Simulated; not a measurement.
Crystal: EuFe2As2.

```
Eu As Fe
1.0
    -1.95310    1.95310    6.06235
     1.95310   -1.95310    6.06235
     1.95310    1.95310   -6.06235
Eu As Fe
1 2 2
Direct
  0.00000 0.00000 0.00000
  0.63750 0.63750 0.00000
  0.36250 0.36250 0.00000
  0.75000 0.25000 0.50000
  0.25000 0.75000 0.50000
```

```yaml
Program: an electronic-structure code
Task: relaxation of cell and atoms
Functional: BLYP
Dispersion: D4
Potentials_or_basis: built-in PAW
Cutoff: "420 eV (not typed: the program's choice for these potentials)"
k_mesh: 10 × 10 × 10
Occupations: fermi-dirac, width 0.05 eV
Spin: collinear spin, ferromagnetic start
Starting_moments: "[7.0, 0.0, 0.0, 3.0, 3.0] μB"
```

At the start: volume 18.50 Å³/atom.

**Question.** Where does the relaxation end?

**Answer.** It ends after 11 steps and the volume is 17.01 Å³/atom (-8.0 %); space group I4/mmm (No. 139, to 0.05 Å); moment 6.80 μB per cell.

Step by step:
```tsv
step	energy change (eV)	largest force (eV/Å)	volume (Å³)
1	0.0000	0.6499	92.50
2	-0.1107	0.5578	86.68
3	-0.1413	0.0896	86.73
4	-0.1688	0.0325	86.50
5	-0.1988	0.4421	85.99
6	-0.2053	0.2358	86.26
7	-0.2142	0.0110	85.35
8	-0.2145	0.0007	85.11
9	-0.2120	0.0011	85.11
10	-0.2121	0.0022	85.06
11	-0.2120	0.0023	85.06
```

Final structure:
```yaml
crystal:
  lattice:
    - [-1.97519, 1.97519, 5.45036]
    - [1.97519, -1.97519, 5.45036]
    - [1.97519, 1.97519, -5.45036]
  atoms:
    - { symbol: Eu, position: [0.00000, 0.00000, 0.00000] }
    - { symbol: As, position: [0.64026, 0.64026, 0.00000] }
    - { symbol: As, position: [0.35974, 0.35974, 0.00000] }
    - { symbol: Fe, position: [0.75000, 0.25000, 0.50000] }
    - { symbol: Fe, position: [0.25000, 0.75000, 0.50000] }
```

Caveat: the plane-wave basis is chosen anew once the cell has moved, so the energies of steps on either side of that aren't comparable; without U or exact exchange the f levels are misplaced, which can close gaps and shift moments and volumes; only a ferromagnetic start was run, and an antiferromagnetic order may lie lower in energy; the PAW data sets come from PBE, with cores solved anew for the run's functional, which leaves a small shift of forces and pressure.

Run time: the BLYP+D4 cell relaxation behind this (5 atoms in its input) took 7.5 min of wall time on 2 threads of Intel Xeon Platinum 8259CL (Skylake/Cascade Lake), with a peak memory of 1.4 GiB. The command was `dft run input.yaml --threads 2 --pin off --max-ram 5632MiB --backend cpu --events-out ev --progress --plain --runs-dir out`. The host was shared, and the program was a development build.
